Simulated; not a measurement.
Ga₂S₃: field gradients at two levels of theory

Cell: a structure deposited in the COD whose atoms were relaxed with PBE, the cell held.

```cif
data_Ga2S3
_symmetry_space_group_name_H-M 'Cc'
_symmetry_Int_Tables_number 9
_cell_length_a 11.1070
_cell_length_b 6.3950
_cell_length_c 7.0210
_cell_angle_alpha 90.000
_cell_angle_beta 121.170
_cell_angle_gamma 90.000
loop_
_atom_site_label
_atom_site_type_symbol
_atom_site_symmetry_multiplicity
_atom_site_Wyckoff_symbol
_atom_site_fract_x
_atom_site_fract_y
_atom_site_fract_z
Ga1 Ga 4 a 0.5415 0.9028 0.1242
Ga3 Ga 4 a 0.2001 0.9322 0.1158
S5 S 4 a 0.4923 0.5843 0.9804
S7 S 4 a 0.3385 0.9012 0.5026
S9 S 4 a 0.6770 0.0818 0.0098
```

One atom of each set is listed; the run and its k-mesh use a cell of 10 atoms with edges of 6.41, 6.41, 7.02 Å.

First run. The numbers come from a DFT calculation (PBE, plane waves and PAW, scalar-relativistic, 420 eV cutoff, Γ-centred 8×8×7 k-points, Fermi–Dirac smearing 0.02 eV).

```json
{"site": "Ga1", "V_zz (10²¹ V/m²)": "-5.40", "η": "0.33"}
{"site": "Ga3", "V_zz (10²¹ V/m²)": "-5.67", "η": "0.18"}
{"site": "S5", "V_zz (10²¹ V/m²)": "-15.42", "η": "0.49"}
{"site": "S7", "V_zz (10²¹ V/m²)": "-9.37", "η": "0.11"}
{"site": "S9", "V_zz (10²¹ V/m²)": "-9.57", "η": "0.04"}
```

Second run. The same atoms and settings, except that the functional is PBEsol.

Task: Given the first result, estimate the second.

Result: 

| site | V_zz | η | change of V_zz |
| --- | --- | --- | --- |
| Ga1 | -5.34 | 0.34 | +0.06 |
| Ga3 | -5.59 | 0.18 | +0.08 |
| S5 | -15.12 | 0.49 | +0.30 |
| S7 | -9.22 | 0.11 | +0.15 |
| S9 | -9.42 | 0.04 | +0.15 |

The largest change of V_zz is on S5, from -15.42 to -15.12. In per cent, |V_zz| changes by -1 on Ga, -2 on S (all sites that start above 0.5).

Of two timed runs behind this (inputs of 10 atoms), the shorter took 49 s of wall time and the longer 95 s, on 4 threads of Intel Xeon Platinum 8488C (Sapphire Rapids). Launch command: `dft run input.yaml --threads 4 --pin off --max-ram 8192MiB --backend cpu --events-out ev --progress --plain --runs-dir out`. The hosts were shared, so the times are rough. The program was a development build.
